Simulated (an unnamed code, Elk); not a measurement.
# Band structure of Sr

```yaml
crystal:
  lattice:
    - [0.00000, 3.03360, 3.03360]
    - [3.03360, 0.00000, 3.03360]
    - [3.03360, 3.03360, 0.00000]
  atoms:
    - { symbol: Sr, position: [0.00000, 0.00000, 0.00000] }
```

Structure from Materials Project entry mp-76 (possibly hypothetical), not relaxed further.

Method: DFT, PBE, all-electron APW+lo, Dirac cores, scalar-relativistic bands in Elk 11.2.3 with local patches.

The runs use a Γ-centred 8×8×8 k mesh, Fermi–Dirac smearing of 0.0272 eV, R·Kmax = 8 on the mean sphere radius, lmax = 10, no spin polarisation; local orbitals for empty d or f shells were added to the species files; the unnamed code's LAPW agrees with Elk's plain run of this crystal in finding no gap (where the two part, Elk's levels and gaps are left out).

Points in fractions of the reciprocal vectors of this cell: Γ (0, 0, 0), X (0.5, 0, 0.5), U (0.625, 0.25, 0.625), K (0.375, 0.375, 0.75), L (0.5, 0.5, 0.5), W (0.5, 0.25, 0.75). The path joins them by straight lines in the order Γ–X–U–K–Γ–L–W–X; legs that retrace an earlier one aren't tabulated. Energies are in eV from the Fermi level.

(1) Is there a gap?

(2) List the levels between -5 and 5 eV at the symmetry points.

## Answers

(1) None at this level of theory (metallic, semimetallic, or a small gap that the functional closes).

(2) 
Γ: -3.61, 2.35 (×3), 3.79 (×2)
X: -0.61, 0.38, 1.03, 4.82
U: -0.07, 0.25, 0.83, 3.40, 3.81, 4.63
K: -0.07, 0.25, 0.83, 3.40, 3.81, 4.63
L: -1.09, 0.06, 2.19 (×2), 4.82 (×2)
W: 0.09, 0.64 (×2), 2.22

Wall-clock times: unnamed code, 2.7 s on one thread (processor not recorded). The unnamed code was a development build.
